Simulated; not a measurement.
The system is GdSi3Ir.

```xyz
5
Lattice="-2.1059 2.1059 4.9135 2.1059 -2.1059 4.9135 2.1059 2.1059 -4.9135" Properties=species:S:1:pos:R:3 pbc="T T T"
Ir    0.0000    0.0000    3.4016
Gd    0.0000    0.0000    0.0065
Si    0.0000    2.1059    2.3088
Si    2.1059    0.0000    2.3088
Si    0.0000    0.0000    5.7471
```

The cell comes from a database or a generator and needn't be the stable form of this composition.

- Program: an electronic-structure code
- Task: single point
- Functional: PBE
- Potentials or basis: built-in PAW
- Cutoff: 420 eV (not typed: the program's choice for these potentials)
- k mesh: 9 × 9 × 9
- Occupations: fermi-dirac, width 0.05 eV
- Spin: collinear spin, ferromagnetic start
- Starting moments: [0.6, 7.0, 0.0, 0.0, 0.0] μB

On this cell: pressure 0.0 GPa; largest force 0.064 eV/Å; net moment 6.89 μB per cell; site moments Ir -0.01; Gd +6.90; Si -0.01 μB; band gap on the k mesh none (metal or under the smearing width).

The same run follows on a disturbed copy (atoms moved at random, drawn with an rms of 0.05 Å):

```
Ir Gd Si
1.0
    -2.10586    2.10586    4.91350
     2.10586   -2.10586    4.91350
     2.10586    2.10586   -4.91350
Ir Gd Si
1 1 3
Cartesian
  -0.0016 0.0031 3.4355
  -0.0253 -0.0089 0.0437
  -0.0274 2.1547 2.2674
  2.0724 0.0202 2.2949
  -0.0122 0.0115 5.7416
```

Task: What changes?

Result: The energy (extrapolated to zero smearing) moves by +10.3 meV/atom; pressure -0.3 GPa; largest force 1.046 eV/Å; net moment 6.89 μB per cell; site moments Ir -0.01; Gd +6.89; Si -0.01 μB; band gap on the k mesh none (metal or under the smearing width).

Forces on the atoms (eV/Å):
```
Ir  -0.379  0.446 -0.867
Gd   0.059  0.125 -0.292
Si   0.028 -0.557  0.557
Si   0.357  0.027  0.326
Si  -0.065 -0.041  0.277
```

Stress tensor (GPa, compression positive):
```
-0.75  0.05 -0.56
 0.05 -1.25  0.74
-0.56  0.74  1.24
```

Caveats: without U or exact exchange the f levels are misplaced, which can shift volumes.

Timing: of two timed runs behind this (PBE single point; inputs of 5 atoms), the shorter took 56 s of wall time and the longer 4.2 min, on 2 threads of Arm Neoverse V1. Launch command: `dft run input.yaml --threads 2 --pin off --max-ram 5120MiB --backend cpu --events-out ev --progress --plain --runs-dir out`. The hosts were shared with other jobs. The program was a development build.
